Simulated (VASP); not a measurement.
# Si in VASP: one cell, several levels of theory

What does VASP give for Si (diamond), under -4.0 % equal strain in all directions, the cell held fixed? Runs: PBE, r2SCAN.

Code: VASP 6.6.1. PAW datasets, plane waves. Spin-unpolarised throughout; all numbers are computed.

**What is known from experiment.**

Silicon, diamond-cubic phase (Si-I, Fd-3m): measured properties

Q: What are the lattice dimensions?
A: X-ray diffraction at room temperature on 99.999% pure silicon compressed in helium gives a zero-pressure volume of 20.021 ± 0.001 Å³ per atom from a Vinet fit [2]. A Birch–Murnaghan fit to the same data gives about 0.01 Å³ less [2], so the choice of equation outweighs the quoted error. EXAFS on a reference crystal gives a Si–Si distance of 2.355 ± 0.003 Å [8]. A static calculation omits zero-point expansion, which enlarges the volume by roughly 0.5%; thermal expansion up to room temperature adds much less.

Q: How stiff is the crystal?
A: Phonon imaging of an undoped [100] platelet at ambient conditions gives C₁₁ = 165.7, C₁₂ = 63.9 and C₄₄ = 79.5 GPa, from a fit that leaves out the undetected fast transverse mode [6]. At 7.75 GPa the constants are 196.9, 104 and 80 GPa [6]. The ambient set implies a bulk modulus near 98 GPa, the usual value. The Vinet fit gives 101.5 ± 0.3 GPa with a pressure derivative of 3.43 ± 0.05 [2]; this derivative is unusually low (about 4.2 is usual), and since the two parameters are correlated, they are best used together. For the third-order combination C₁₁₁ + 2C₁₁₂, phonon imaging gives −1860 GPa, beside −1854 and −1729 GPa quoted from earlier experiments [6].

Q: What is the band gap?
A: The indirect optical gap is 1.1230 ± 0.0023 eV at 293 K, measured by transmittance on a non-irradiated, high-resistivity phosphorus-doped crystal [1]. It is the intercept of a straight line fitted to the square root of the absorption coefficient between 1.2 and 1.3 eV [1], so it still contains phonon and exciton energies. Electron–phonon coupling places the gap below that of a static lattice: zero-point motion lowers it by roughly 0.06 eV, and warming to room temperature by roughly another 0.05 eV.

Q: What other spectroscopic values are there?
A: Second-derivative ellipsometry at room temperature places the E₁ and E₂ critical points at 3.4 and 4.3 eV; the silicon wafer lay under a suboxide layer, and the source assigns both features to the wafer [4]. The refractive index, derived from reflectance, is 3.476 ± 0.014 at 1543 nm and 3.441 ± 0.025 at 2140 nm [3]. At 2504 and 3011 nm it is 3.31 and 3.30, each ± 0.16 [3]; this apparent drop lies within the error and should not be read as dispersion. The Raman line of a silicon substrate beneath ReS₂ lies at 520.7 cm⁻¹ at room temperature [5]. In photoemission from clean p-type Si(100), the Si 2p level lies 98.90 ± 0.05 eV below the valence-band edge, which was found by linear extrapolation [7].

Q: Up to what pressure does this phase persist?
A: On compression in helium at room temperature, diffraction peaks of the β-tin and Imma phases appear at 13.1 GPa, alongside those of the diamond phase [2]. This is an onset on loading, and the equilibrium transition pressure may be lower.

Sources

[1] "Influence of radiation damage on the absorption of near-infrared light in silicon" (2019, arXiv:1905.03874)
[2] "Quasi-hydrostatic equation of state of silicon up to 1 megabar at ambient temperature" (2019, doi:10.1038/s41598-019-51931-1)
[3] "Tunable Optical Coherence Tomography in the Infrared Range Using Visible Photons" (2017, arXiv:1710.02343)
[4] "Investigation of physical and electrical properties of a suboxide layer at Si/Si-hexafluoride interface" (2024, doi:10.1038/s41598-024-63377-1)
[5] "Raman vibrational spectra of bulk to monolayer ReS2 with lower symmetry" (2015, arXiv:1502.02835)
[6] "Equation of State, Stability, Anisotropy and Nonlinear Elasticity of Diamond-Cubic (ZB) Silicon by Phonon Imaging at High Pressure" (2010, arXiv:1007.2730)
[7] "Effects of Annealing Ambient on the Characteristics of LaAlO3 Films Grown by Atomic Layer Deposition" (2017, doi:10.1186/s11671-017-1889-z)
[8] "High resolution scanning tunnelling microscopy and extended x-ray-absorption fine structure study of the (533) silicide structure on Cu(001)" (2013, arXiv:1308.2076)

This is context; the session makes no direct comparison.

**1. The structure to begin with**

The cell comes from an earlier relaxation with r2SCAN in another program.

Space group Fd-3m (No. 227), cubic; conventional cell a = 5.226 Å, 17.85 Å³ an atom. Si has 4 Si at 2.26 Å.

Structure file:

Space group Fd-3m:1 (No. 227). a = 5.226 Å, b = 5.226 Å, c = 5.226 Å, α = 90.00°, β = 90.00°, γ = 90.00°
| atom | site | symmetry | x | y | z |
| --- | --- | --- | --- | --- | --- |
| Si | 8b | -43m | 0.0000 | 0.0000 | 0.5000 |

**2. PBE at this geometry**

INCAR

```
ENCUT = 520.000000
SIGMA = 0.020000
EDIFF = 1.00e-07
GGA = PE
PREC = Accurate
IBRION = -1
ISIF = 2
ISMEAR = -1
NBANDS = 11
NELM = 120
NSW = 0
LASPH = .TRUE.
LCHARG = .FALSE.
LWAVE = .FALSE.
LREAL = .FALSE.
```

KPOINTS

```
KPOINTS created by Atomic Simulation Environment
0
Gamma
8 8 8
0 0 0
```

KPOINTS_OPT

```
special points
7
Reciprocal
0.0000000000 0.0000000000 0.0000000000 1
0.5000000000 0.0000000000 0.5000000000 1
0.6250000000 0.2500000000 0.6250000000 1
0.3750000000 0.3750000000 0.7500000000 1
0.5000000000 0.5000000000 0.5000000000 1
0.5000000000 0.2500000000 0.7500000000 1
0.0000000000 0.4296870000 0.4296870000 1
```

POSCAR

```
Si
 1.0000000000000000
     0.0000000000000000    2.6132341397999999    2.6132341397999999
     2.6132341397999999    0.0000000000000000    2.6132341397999999
     2.6132341397999999    2.6132341397999999    0.0000000000000000
 Si
   2
Cartesian
  0.0000000000000000  0.0000000000000000  0.0000000000000000
  1.3066170698999999  1.3066170698999999  1.3066170698999999
```

Potentials: the recommended PBE PAW datasets, 8 valence electrons in the neutral cell.

Started as:

```sh
> mpirun -np 1 vasp_std
```

Printed to the terminal (iteration lines stand in OSZICAR):

```text
POSCAR found type information on POSCAR Si
 POSCAR found :  1 types and       2 ions
 LDA part: xc-table for (Slater+PW92), standard interpolation
 POSCAR, INCAR and KPOINTS ok, starting setup
 FFT: planning ... GRIDC
 FFT: planning ... GRID_SOFT
 FFT: planning ... GRID
 WAVECAR not read
 entering main loop
 Start KPOINTS_OPT (optional k-point list driver)
k-point batch [1-7\7]
```

OSZICAR:

```text
N       E                     dE             d eps       ncg     rms          rms(c)
DAV:   1     0.759252842987E+01    0.75925E+01   -0.31948E+03   638   0.562E+02
DAV:   2    -0.102545126561E+02   -0.17847E+02   -0.16779E+02   816   0.887E+01
DAV:   3    -0.108659976317E+02   -0.61148E+00   -0.60560E+00   828   0.135E+01
DAV:   4    -0.108707089637E+02   -0.47113E-02   -0.47108E-02   725   0.137E+00
DAV:   5    -0.108707435001E+02   -0.34536E-04   -0.34536E-04   826   0.124E-01    0.567E+00
DAV:   6    -0.106889013284E+02    0.18184E+00   -0.11361E-01   689   0.138E+00    0.349E+00
DAV:   7    -0.106119597630E+02    0.76942E-01   -0.19909E-01   710   0.195E+00    0.324E-01
DAV:   8    -0.106130939304E+02   -0.11342E-02   -0.75267E-03   713   0.483E-01    0.923E-02
DAV:   9    -0.106132528424E+02   -0.15891E-03   -0.14740E-04   779   0.802E-02    0.675E-02
DAV:  10    -0.106132786051E+02   -0.25763E-04   -0.23444E-05   735   0.280E-02    0.114E-02
DAV:  11    -0.106132785466E+02    0.58487E-07   -0.19276E-06   792   0.724E-03    0.409E-03
DAV:  12    -0.106132785870E+02   -0.40448E-07   -0.38010E-07   695   0.402E-03
   1 F= -.10613279E+02 E0= -.10613278E+02  d E =-.305626E-06
       N       E                     dE             ncg
DAV:   1     0.680869381003E+03   -0.17865E+04      154
DAV:   2     0.562750558581E+03   -0.11812E+03      221
DAV:   3     0.559494208087E+03   -0.32564E+01      190
DAV:   4     0.559472792881E+03   -0.21415E-01      205
DAV:   5     0.559472653162E+03   -0.13972E-03      211
DAV:   6     0.559472651967E+03   -0.11949E-05      189
DAV:   7     0.559472651951E+03   -0.15531E-07      208
```

The lines after F= are the extra pass for the points of KPOINTS_OPT, at fixed density; their E is not a total energy.

OUTCAR, selected sections:

```text
k-points           NKPTS =     29   k-points in BZ     NKDIM =     29   number of bands    NBANDS=     11

   NELECT =       8.0000    total number of electrons

   dimension x,y,z NGX =    28 NGY =   28 NGZ =   28
   dimension x,y,z NGXF=    56 NGYF=   56 NGZF=   56

  energy-cutoff  :      520.00
  volume of cell :       35.69
      direct lattice vectors                 reciprocal lattice vectors
     0.000000000  2.613234140  2.613234140    -0.191333793  0.191333793  0.191333793
     2.613234140  0.000000000  2.613234140     0.191333793 -0.191333793  0.191333793
     2.613234140  2.613234140  0.000000000     0.191333793  0.191333793 -0.191333793

 k-points in reciprocal lattice and weights: KPOINTS created by Atomic Simulation Env
   0.00000000  0.00000000  0.00000000       0.002
   0.12500000  0.00000000  0.00000000       0.016
   0.25000000  0.00000000  0.00000000       0.016
   0.37500000  0.00000000  0.00000000       0.016
   0.50000000  0.00000000  0.00000000       0.008
   0.12500000  0.12500000  0.00000000       0.012
   0.25000000  0.12500000  0.00000000       0.047
   0.37500000  0.12500000  0.00000000       0.047
[... 21 more k-points ...]

 E-fermi :   7.2496

 k-point     1 :       0.0000    0.0000    0.0000
  band No.  band energies     occupation
      1      -5.7357      2.00000
      2       7.0545      1.99988
      3       7.0545      1.99988
      4       7.0545      1.99988
      5       9.6574      0.00000
      6       9.6574      0.00000
      7       9.6574      0.00000
      8      11.8057      0.00000
      9      14.8203      0.00000
     10      14.8203      0.00000
     11      15.4924      0.00000

 k-point     2 :       0.1250    0.0000    0.0000
  band No.  band energies     occupation
      1      -5.5105      2.00000
      2       5.3959      2.00000
      3       6.7311      2.00000
      4       6.7311      2.00000
      5       9.8282      0.00000
      6      10.1315      0.00000
      7      10.1315      0.00000
      8      12.9261      0.00000
      9      14.2900      0.00000
     10      14.2900      0.00000
     11      16.3373      0.00000

 k-point     3 :       0.2500    0.0000    0.0000
  band No.  band energies     occupation
      1      -4.8509      2.00000
      2       2.8882      2.00000
      3       6.2203      2.00000
      4       6.2203      2.00000
      5       9.4648      0.00000
      6      10.6395      0.00000
      7      10.6395      0.00000
      8      14.2865      0.00000
      9      14.2865      0.00000
     10      14.9312      0.00000
     11      16.5009      0.00000

 k-point     4 :       0.3750    0.0000    0.0000
  band No.  band energies     occupation
      1      -3.8464      2.00000
      2       0.6694      2.00000
      3       5.8736      2.00000
      4       5.8736      2.00000
      5       9.1248      0.00000
      6      10.4718      0.00000
      7      10.4718      0.00000
      8      15.1461      0.00000
      9      15.8709      0.00000
     10      15.8709      0.00000
     11      17.8509      0.00000

 k-point     5 :       0.5000    0.0000    0.0000
  band No.  band energies     occupation
      1      -3.0962      2.00000
      2      -0.4964      2.00000
      3       5.7566      2.00000
      4       5.7566      2.00000
      5       9.0025      0.00000
      6      10.3166      0.00000
      7      10.3166      0.00000
      8      14.9140      0.00000
      9      17.8969      0.00000
     10      17.8969      0.00000
     11      19.1090      0.00000

 k-point     6 :       0.1250    0.1250    0.0000
  band No.  band energies     occupation
      1      -5.4348      2.00000
      2       5.8123      2.00000
      3       6.1373      2.00000
      4       6.1373      2.00000
      5       9.0461      0.00000
      6      10.9392      0.00000
      7      10.9392      0.00000
      8      12.3029      0.00000
      9      13.9208      0.00000
     10      15.1479      0.00000
     11      16.6754      0.00000

 k-point     7 :       0.2500    0.1250    0.0000
  band No.  band energies     occupation
      1      -4.9169      2.00000
      2       3.7117      2.00000
      3       5.5760      2.00000
      4       5.7329      2.00000
      5       9.2109      0.00000
      6      11.2026      0.00000
      7      11.7458      0.00000
      8      11.8027      0.00000
      9      15.3490      0.00000
     10      15.5375      0.00000
     11      17.6122      0.00000

[... the tables of k-points 8 to 29 left out ...]

  Total        3.5917509      3.5917509      3.5917509      0.0000000      0.0000000      0.0000000
  in kB      161.2322185    161.2322185    161.2322185      0.0000000      0.0000000      0.0000000
  external PRESSURE =     161.2322185 kB  Pullay stress =       0.0000000 kB

 POSITION                                       TOTAL-FORCE (eV/Angst)
 -----------------------------------------------------------------------------------
      0.00000      0.00000      0.00000        -0.000000     -0.000000      0.000000
      1.30662      1.30662      1.30662         0.000000      0.000000     -0.000000
 -----------------------------------------------------------------------------------
    total drift:                                0.000000      0.000000     -0.000000

  FREE ENERGIE OF THE ION-ELECTRON SYSTEM (eV)
  ---------------------------------------------------
  free  energy   TOTEN  =       -10.6132785870 eV

  energy  without entropy=      -10.6132782814  energy(sigma->0) =      -10.61327843
```

Run time: 10 s. Hardware: 1 MPI rank of Intel Xeon Platinum 8488C, shared host; peak memory 0.15 GiB.

The levels at the points of KPOINTS_OPT are read from vasprun.xml.

Near the gap, in eV above the top of the last filled band v; c is the band after it:

| point | v−1 | v | c | c+1 |
| --- | --- | --- | --- | --- |
| Γ | 0.00 | 0.00 | 2.60 | 2.60 |
| X | -3.16 | -3.16 | 0.45 | 0.45 |
| U | -4.87 | -2.69 | 1.01 | 4.19 |
| K | -4.87 | -2.69 | 1.01 | 4.19 |
| L | -1.30 | -1.30 | 1.95 | 3.26 |
| W | -4.37 | -4.37 | 4.25 | 4.25 |

PBE gives an indirect gap of 0.34 eV, from Γ to (0.00, 0.43, 0.43); the least direct gap is 2.60 eV. Pressure: 16.12 GPa; the forces vanish within 0.01 eV/Å.

[end of part 1 of 2]
